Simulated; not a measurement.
Molecular dynamics on a 2×2×2 supercell (16 atoms) of SnSe (Fm-3m), relaxed with r2SCAN+rVV10. Forces come from r2SCAN: Langevin thermostat and barostat (NPT), 100 K, steps of 3 fs. Classical nuclei, no spin polarisation; a few dozen steps show the first response, not equilibrium.

```yaml
crystal:
  lattice:
    - [0.0, 5.9697789912, 5.9697789912]
    - [5.9697789912, 0.0, 5.9697789912]
    - [5.9697789912, 5.9697789912, 0.0]
  atoms:
    - { symbol: Sn, position: [0.0, 0.0, 0.0] }
    - { symbol: Se, position: [0.25, 0.25, 0.25] }
    - { symbol: Sn, position: [0.0, 0.0, 0.5] }
    - { symbol: Se, position: [0.25, 0.25, 0.75] }
    - { symbol: Sn, position: [0.0, 0.5, 0.0] }
    - { symbol: Se, position: [0.25, 0.75, 0.25] }
    - { symbol: Sn, position: [0.0, 0.5, 0.5] }
    - { symbol: Se, position: [0.25, 0.75, 0.75] }
    - { symbol: Sn, position: [0.5, 0.0, 0.0] }
    - { symbol: Se, position: [0.75, 0.25, 0.25] }
    - { symbol: Sn, position: [0.5, 0.0, 0.5] }
    - { symbol: Se, position: [0.75, 0.25, 0.75] }
    - { symbol: Sn, position: [0.5, 0.5, 0.0] }
    - { symbol: Se, position: [0.75, 0.75, 0.25] }
    - { symbol: Sn, position: [0.5, 0.5, 0.5] }
    - { symbol: Se, position: [0.75, 0.75, 0.75] }
kpoints:
  mp_grid: { grid: [2, 2, 2] }
hamiltonian:
  xc: r2scan
scf:
  occupations: { method: fermi_dirac, width: 0.02 }
md:
  ensemble: npt_langevin
  temperature: 100
  timestep: 3.0
  n_steps: 30
  initial_velocities: maxwell_boltzmann
  seed: 4474
```

Run as `dft run input.yaml --threads 4 --pin off --max-ram 3686MiB --backend cpu --events-out ev --progress --plain --runs-dir out`. It ended after 7.7 min on 4 threads of Arm Neoverse V1 (shared host), load about 1.0 per core; peak host memory 2.9 GiB.

```csv
step,t (fs),T (K),free energy F from step 0 (meV/atom),kinetic energy (meV/atom),pressure (GPa),volume (Å³/atom),largest force (eV/Å)
0,0,94,0.0,12.1,-0.12,26.59,0.00
1,3,97,0.0,12.6,-0.12,26.60,0.04
2,6,88,0.2,11.4,-0.14,26.60,0.07
3,9,78,0.3,10.1,-0.15,26.61,0.11
4,12,85,0.6,11.0,-0.15,26.62,0.14
5,15,86,0.9,11.1,-0.14,26.62,0.16
6,18,91,1.3,11.8,-0.13,26.62,0.19
7,21,93,1.7,12.0,-0.11,26.61,0.22
8,24,79,2.1,10.2,-0.09,26.61,0.25
9,27,71,2.5,9.2,-0.08,26.61,0.27
10,30,77,3.0,10.0,-0.05,26.61,0.29
11,33,65,3.4,8.4,-0.03,26.60,0.31
12,36,71,3.8,9.1,0.02,26.58,0.32
13,39,75,4.2,9.7,0.08,26.56,0.33
14,42,77,4.5,9.9,0.15,26.54,0.35
15,45,71,4.9,9.2,0.21,26.52,0.36
16,48,68,5.3,8.8,0.28,26.49,0.37
17,51,73,5.7,9.5,0.35,26.47,0.37
18,54,71,6.1,9.2,0.41,26.44,0.38
19,57,71,6.4,9.2,0.47,26.43,0.38
20,60,76,6.8,9.8,0.53,26.41,0.37
21,63,65,7.2,8.5,0.57,26.40,0.38
22,66,64,7.6,8.3,0.60,26.39,0.39
```

The temperature goes from 94 K to 64 K in 66 fs. The thermostat hasn't had time to restore it. The atoms start on their lattice sites with kinetic energy alone, so much of it first passes into potential energy. The job's limit cut the run after 22 of 30 steps.

Positions (Å) and forces (eV/Å) at step 22:
```
cell (Å): 0.000 5.954 5.954; 5.954 0.000 5.954; 5.954 5.954 0.000
Sn  -0.066  -0.019  -0.095     0.191   0.051   0.306
Se   2.964   2.939   2.929     0.126   0.080   0.340
Sn   2.994   2.966   0.002    -0.107  -0.115   0.031
Se   5.966   5.986   2.942    -0.110  -0.213   0.021
Sn   2.964  -0.004   3.007    -0.044  -0.020  -0.134
Se   5.998   2.963   6.011    -0.282  -0.111  -0.211
Sn   5.960   2.925   2.988    -0.093   0.085   0.008
Se   8.999   5.980   5.930    -0.095   0.022   0.115
Sn  -0.050   2.939   2.980     0.060  -0.104  -0.040
Se   3.042   5.998   5.966    -0.066  -0.118  -0.075
Sn   3.045   5.940   3.026    -0.047  -0.005  -0.012
Se   5.905   8.868   5.972     0.277   0.167   0.050
Sn   2.966   2.907   5.914     0.045   0.160   0.069
Se   5.929   5.884   8.882     0.096   0.332   0.168
Sn   5.916   5.959   6.020    -0.037  -0.101  -0.270
Se   8.914   8.925   9.011     0.085  -0.109  -0.367
```
